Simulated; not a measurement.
## What moves the pressure of RbAu?

```
CELL_PARAMETERS angstrom
4.09800 0.00000 0.00000
0.00000 4.09800 0.00000
0.00000 0.00000 4.09800
ATOMIC_POSITIONS crystal
Rb 0.50000 0.50000 0.50000
Au 0.00000 0.00000 0.00000
```

Atom numbers follow the list: Rb1, Au2.

Conventional cell: a = 4.098 Å, b = 4.098 Å, c = 4.098 Å, α = 90.00°, β = 90.00°, γ = 90.00°. Around Rb (atom 1) lie 8 Au at 3.55 Å. Au (atom 2) has 8 Rb at 3.55 Å as nearest neighbours.

The structure is an experimental refinement, used without relaxation.

Level of theory: DFT, PBE, all-electron LAPW, scalar-relativistic.

The runs use a Γ-centred 9×9×9 k mesh, Fermi–Dirac smearing of 0.05 eV, basis error target 1 meV/atom, no spin polarisation.

Spin–orbit coupling is off unless a change turns it on.

In this reference run the pressure is 1.0 GPa (positive in compression). Each change below is made alone, on the same k mesh, with fractional coordinates held unless an atom is moved; x, y and z are the Cartesian axes.

**Question.** Order the changes by the shift of the pressure, most negative first.
A. volume scaled by 0.97
B. functional r2scan
C. volume scaled by 1.03
D. functional pbesol
E. spin-orbit coupling on
F. no relativity

**Answer.** D (-1.8 GPa), B (-1.0 GPa), C (-0.5 GPa), E (-0.1 GPa), A (+0.5 GPa), F (+2.7 GPa).

Timing: 7 timed runs behind this (inputs of 2 atoms) needed 7.1 s to 2 min of wall time each (median 13 s), on one thread of Arm Neoverse V2. Launch command: `dft run input.yaml --threads 1 --pin off --max-ram 2048MiB --backend cpu --events-out ev --progress --plain --runs-dir out`. The hosts were shared, and the program was a development build.
